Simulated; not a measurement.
BN: moving B off its site

BN, F-43m, a = 3.625 Å. The compound has several low-lying forms, and this is one of them. The program: PBE, PAW, 420 eV, Γ-centred 12×12×12 mesh on 2 atoms, Gaussian smearing 0.05 eV; no spin polarisation.

```yaml
crystal:
  lattice:
    - [0.00000, 1.81235, 1.81235]
    - [1.81235, 0.00000, 1.81235]
    - [1.81235, 1.81235, 0.00000]
  atoms:
    - { symbol: B, position: [0.00000, 0.00000, 0.00000] }
    - { symbol: N, position: [0.75000, 0.75000, 0.75000] }
```

Atom 1 (B) moves by x along the unit vector (0.000, 0.000, 1.000), with its periodic images; all else is held. y is the free energy of the cell over the start, F the force along the path summed over the moved atoms. Symmetry makes y even in x.

| x (Å) | y (meV) | F (eV/Å) |
| --- | --- | --- |
| -0.3000 | 962.9 | 5.76 |
| -0.1500 | ? | ? |
| 0.0000 | 0.0 | 0.00 |
| 0.0375 | 16.6 | -0.88 |
| 0.0750 | 66.1 | -1.75 |
| 0.1125 | 147.6 | -2.59 |
| 0.1875 | 400.0 | -4.10 |
| 0.2250 | 566.2 | -4.75 |
| 0.2625 | 755.0 | -5.31 |

Task: Fit y = c2 x² + c4 x⁴ to the energies of the other rows, give the force constant, and predict energy and force of the missing row.

Result: Least squares on the rows shown. y = 11811 x² − 12361 x⁴. The force constant is 2 c2 = 23.6 eV/Å² (for all images moving together, not for a lone atom). With two atoms in a cubic cell this is the optical mode at Γ without the LO field: ω = 521.5 √(2 c2/μ) = 1026 cm⁻¹ for μ = 6.10 u. The force −dy/dx at the missing row is 3.38 eV/Å (computed 3.38). At x = -0.1500 the fit asked for gives 259.5 meV. The run gave 259.5 meV, the same to the digits shown.

Cost: 9 runs of about 0.37 core-minutes in all, on Arm Neoverse V2 (shared hosts).